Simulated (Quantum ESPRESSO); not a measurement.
Crystal: SrN2.

```xyz
3
Lattice="-1.9055 1.9055 3.1450 1.9055 -1.9055 3.1450 1.9055 1.9055 -3.1450" Properties=species:S:1:pos:R:3 pbc="T T T"
Sr    0.0000    0.0000    0.0000
N     0.0000    0.0000    2.5205
N     0.0000    0.0000    3.7696
```

The cell comes from a database or a generator and needn't be the stable form of this composition.

```yaml
Program: Quantum ESPRESSO 7.5
Task: single point
Functional: PBE
Potentials_or_basis: SSSP 1.3 efficiency PBE
Cutoff: 816 eV
Density_cutoff: 6531 eV
k_mesh: 10 × 10 × 10
Occupations: fermi-dirac, width 0.05 eV
Spin: no spin polarisation
```

On this cell: pressure 0.9 GPa; largest force 0.064 eV/Å; band gap on the k mesh none (metal or under the smearing width).

The same run follows on a disturbed copy (atoms moved at random, drawn with an rms of 0.05 Å):

```
Sr N
1.0
    -1.90552    1.90552    3.14503
     1.90552   -1.90552    3.14503
     1.90552    1.90552   -3.14503
Sr N
1 2
Direct
  0.99795 0.98624 0.99410
  0.39912 0.38833 0.99321
  0.58979 0.58570 0.99182
```

What does the disturbed cell give?

The energy (extrapolated to zero smearing) moves by +7.0 meV/atom; pressure 2.9 GPa; largest force 1.665 eV/Å; band gap on the k mesh none (metal or under the smearing width).

Forces on the atoms (eV/Å):
```
Sr   0.023 -0.049 -0.022
N    0.009 -0.006 -1.641
N   -0.032  0.055  1.663
```

Stress tensor (GPa, compression positive):
```
 1.35 -0.01  0.05
-0.01  1.35 -0.08
 0.05 -0.08  5.93
```

Of two timed runs behind this (PBE single point; inputs of 3 atoms), the shorter took 78 s of wall time and the longer 6.4 min, on one thread of Arm Neoverse V1. Launch command: `OMP_NUM_THREADS=1 pw.x -in pw.in > pw.out`. The hosts were shared with other jobs.
